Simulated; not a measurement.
PbZrO₃ (Pm-3m) from a database structure at its r2SCAN geometry, run in a PAW code at 4 levels of theory. (Simulation; no magnetic order is allowed.)

The PBE+SOC input:
```yaml
crystal:
  lattice:
    - [4.1595311333, 0.0, 0.0]
    - [0.0, 4.1595311333, 0.0]
    - [0.0, 0.0, 4.1595311333]
  atoms:
    - { symbol: Zr, position: [0.0, 0.0, 0.0] }
    - { symbol: Pb, position: [0.5, 0.5, 0.5] }
    - { symbol: O, position: [0.5, 0.0, 0.0] }
    - { symbol: O, position: [0.0, 0.0, 0.5] }
    - { symbol: O, position: [0.0, 0.5, 0.0] }
kpoints:
  mp_grid: { grid: [6, 6, 6] }
  band_path:
    path:
      - [0.0, 0.0, 0.0]
      - [0.0, 0.5, 0.0]
      - [0.5, 0.5, 0.0]
      - [0.5, 0.5, 0.5]
      - [0.0, 0.5, 0.5]
      - [0.0, 0.0, 0.5]
    npoints: 1
hamiltonian:
  xc: pbe
scf:
  occupations: { method: fixed }
  n_extra_bands: 10
magnetization:
  noncollinear: true
  spin_orbit: true
output:
  forces: true
  stress: true
  eigenvalues: true
```

Main results, then, where recorded, the levels near the gap in eV from the Fermi energy (columns number the bands from 0), one row a point of the path (Γ, X, M, R, M, X):
```
Crystal: 5 atoms, lattice volume = 71.967 Å³
Symmetry: 48 space group operations + 48 with time reversal
Magnetic group: BNS 221.93 (UNI 1595)
```
```
Basis set: ecut = 420 eV, 1365 PW (Γ)
k-points: 20 of 216
SCF 1 converged in 8 iterations: F = -17836.472286 eV  dr2 = 6.26e-8
Free energy (F): -17836.472286 eV
Fermi energy:    9.544263 eV
--- Stress (GPa, compression-positive) ---
        3.138276       0.000000       0.000000
        0.000000       3.138276       0.000000
        0.000000       0.000000       3.138276
  P = ⅓ Tr σ = 3.1383 GPa (31.383 kbar)
```
```tsv
band_34	band_35	band_36	band_37	band_38	band_39	band_40	band_41	band_42	band_43	band_44	band_45	band_46	band_47	band_48	band_49
-1.001	-1.001	-0.986	-0.986	-0.533	-0.533	-0.367	-0.367	-0.367	-0.367	3.709	3.709	3.709	3.709	3.802	3.802
-1.487	-1.487	-1.227	-1.227	-0.501	-0.501	-0.410	-0.410	-0.033	-0.033	2.061	2.061	3.783	3.783	4.718	4.718
-2.030	-2.030	-2.020	-2.020	-1.558	-1.558	-0.797	-0.797	0.000	0.000	3.160	3.160	4.888	4.888	4.987	4.987
-3.862	-3.862	-3.489	-3.489	-0.036	-0.036	-0.018	-0.018	-0.018	-0.018	4.314	4.314	6.211	6.211	6.211	6.211
-2.030	-2.030	-2.020	-2.020	-1.558	-1.558	-0.797	-0.797	0.000	0.000	3.160	3.160	4.888	4.888	4.987	4.987
-1.487	-1.487	-1.227	-1.227	-0.501	-0.501	-0.410	-0.410	-0.033	-0.033	2.061	2.061	3.783	3.783	4.718	4.718
```

PBE+SOC gives an indirect gap of 2.06 eV, from M to X; the least direct gap is 2.09 eV at X.

r2SCAN. Against the first input these blocks differ (the band path and keys that only write files left aside):
```yaml
hamiltonian:
  xc: r2scan
scf:
  occupations: { method: fixed }
  n_extra_bands: 5
```
(magnetization left out)

```
Basis set: ecut = 500 eV, 1839 PW (Γ)
k-points: 20 of 216
SCF 1 converged in 7 iterations: F = -17827.103248 eV  dr2 = 6.70e-8
Free energy (F): -17827.103248 eV
Fermi energy:    9.279613 eV
--- Stress (GPa, compression-positive) ---
        0.002951       0.000000       0.000000
        0.000000       0.002951       0.000000
        0.000000       0.000000       0.002951
  P = ⅓ Tr σ = 0.0030 GPa (0.030 kbar)
```
```tsv
band_17	band_18	band_19	band_20	band_21	band_22	band_23	band_24
-1.033	-1.033	-0.448	-0.448	-0.448	4.248	4.248	4.248
-1.570	-1.262	-0.486	-0.486	-0.033	2.851	4.294	5.577
-2.038	-2.038	-1.578	-0.833	0.000	4.835	4.896	4.896
-3.975	-3.521	-0.025	-0.025	-0.025	6.150	6.150	6.150
-2.038	-2.038	-1.578	-0.833	0.000	4.835	4.896	4.896
-1.570	-1.262	-0.486	-0.486	-0.033	2.851	4.294	5.577
```

The r2SCAN gap is indirect, 2.85 eV (M to X), below the direct gap of 2.88 eV at X. The mean stress is close to zero (0.00 GPa).

HSE06. Against the first input these blocks differ (the band path and keys that only write files left aside):
```yaml
kpoints:
  mp_grid: { grid: [4, 4, 4] }
hamiltonian:
  xc: hse06
scf:
  occupations: { method: fixed }
  n_extra_bands: 5
```
(magnetization left out)

```
Basis set: ecut = 420 eV, 1365 PW (Γ)
k-points: 10 of 64
SCF 1 stopped early in 2 iterations: F = -17797.230796 eV  dr2 = 4.17e-4
Exchange kernel: α = 0.2500, screened, ω = 0.2079 Å⁻¹, Wigner–Seitz truncation, v(0) = 1037.9834 eV·Å³, q-mesh 4×4×4
SCF 2 stopped early in 6 iterations: F = -17802.492049 eV  dr2 = 2.00e-5
hybrid outer 1: dexx = +2.593e-2 eV, tail = 7.38e-5 eV
SCF 3 converged in 4 iterations: F = -17802.491721 eV  dr2 = 5.01e-9
hybrid outer 2: dexx = +1.388e-6 eV, tail = 2.20e-8 eV, Δε = 4.72e-3 eV
Free energy (F): -17802.491721 eV
Fermi energy:    8.767101 eV
--- Stress (GPa, compression-positive) ---
       -1.244119       0.000000       0.000000
        0.000000      -1.244119       0.000000
        0.000000       0.000000      -1.244119
  P = ⅓ Tr σ = -1.2441 GPa (-12.441 kbar)
```
```tsv
band_17	band_18	band_19	band_20	band_21	band_22	band_23	band_24
-1.228	-1.228	-0.711	-0.711	-0.711	5.081	5.081	5.081
-1.876	-1.486	-0.732	-0.732	0.000	3.482	5.140	6.411
-2.303	-2.303	-1.579	-1.168	-0.129	5.546	5.647	5.647
-4.428	-4.092	-0.153	-0.153	-0.153	7.027	7.027	7.027
-2.303	-2.303	-1.579	-1.168	-0.129	5.546	5.647	5.647
-1.876	-1.486	-0.732	-0.732	0.000	3.482	5.140	6.411
```

HSE06 gives a direct gap of 3.48 eV at X. At this geometry HSE06 finds -1.2 GPa, compression counted positive: its own equilibrium volume is smaller. The stress of a hybrid is loosely converged here.

Question: In the first input these blocks are replaced (the band path and keys that only write files left aside):
```yaml
kpoints:
  mp_grid: { grid: [4, 4, 4] }
hamiltonian:
  xc: pbe0
scf:
  occupations: { method: fixed }
  n_extra_bands: 5
```
(magnetization left out)
What comes out?

Answer:
```
Basis set: ecut = 420 eV, 1365 PW (Γ)
k-points: 10 of 64
SCF 1 stopped early in 2 iterations: F = -17797.230319 eV  dr2 = 4.09e-4
SCF 2 stopped early in 7 iterations: F = -17799.461448 eV  dr2 = 7.42e-6
hybrid outer 1: dexx = +3.606e-2 eV, tail = 4.34e-5 eV
SCF 3 converged in 4 iterations: F = -17799.461257 eV  dr2 = 3.48e-9
hybrid outer 2: dexx = +9.082e-7 eV, tail = 2.14e-8 eV, Δε = 3.05e-3 eV
Free energy (F): -17799.461257 eV
Fermi energy:    8.412399 eV
--- Stress (GPa, compression-positive) ---
       -1.275804       0.000000       0.000000
        0.000000      -1.275804       0.000000
        0.000000       0.000000      -1.275804
  P = ⅓ Tr σ = -1.2758 GPa (-12.758 kbar)
```
```tsv
band_17	band_18	band_19	band_20	band_21	band_22	band_23	band_24
-1.263	-1.263	-0.742	-0.742	-0.742	5.805	5.805	5.805
-1.915	-1.530	-0.758	-0.758	0.000	4.152	5.866	7.141
-2.352	-2.352	-1.596	-1.206	-0.164	6.246	6.363	6.363
-4.484	-4.155	-0.190	-0.190	-0.190	7.761	7.761	7.761
-2.352	-2.352	-1.596	-1.206	-0.164	6.246	6.363	6.363
-1.915	-1.530	-0.758	-0.758	0.000	4.152	5.866	7.141
```
With PBE0 the gap is 4.15 eV and direct, at X. At this geometry PBE0 finds -1.3 GPa, compression counted positive: its own equilibrium volume is smaller. (The program warns that its thresholds are loose for a hybrid's stress.)

The hybrids run on coarser meshes, which limits their stresses and small splittings of levels.

Totals of different functionals, or with and without spin-orbit coupling, can't be compared.

Only the levels marked +SOC include spin-orbit coupling.

The meshes of the hybrids are coarse, so their gaps aren't converged to the digits shown.

Cost: 7 timed runs behind this (inputs of 5 atoms) took 1.4 to 28 s of wall time each (median 5.5 s), on 4 threads of Arm Neoverse V2. Among them: PBE band structure, 1.4 s; r2SCAN single point, 1.9 s; PBE relaxation, 3.7 s; r2SCAN relaxation, 6.2 s; PBE0 single point, 28 s; HSE06 single point, 28 s. Launch command: `dft run input.yaml --threads 4 --pin off --max-ram 6451MiB --backend cpu --events-out ev --progress --plain --runs-dir out`. This isn't a like-for-like benchmark. The hosts were shared with other jobs. The program was a development build.
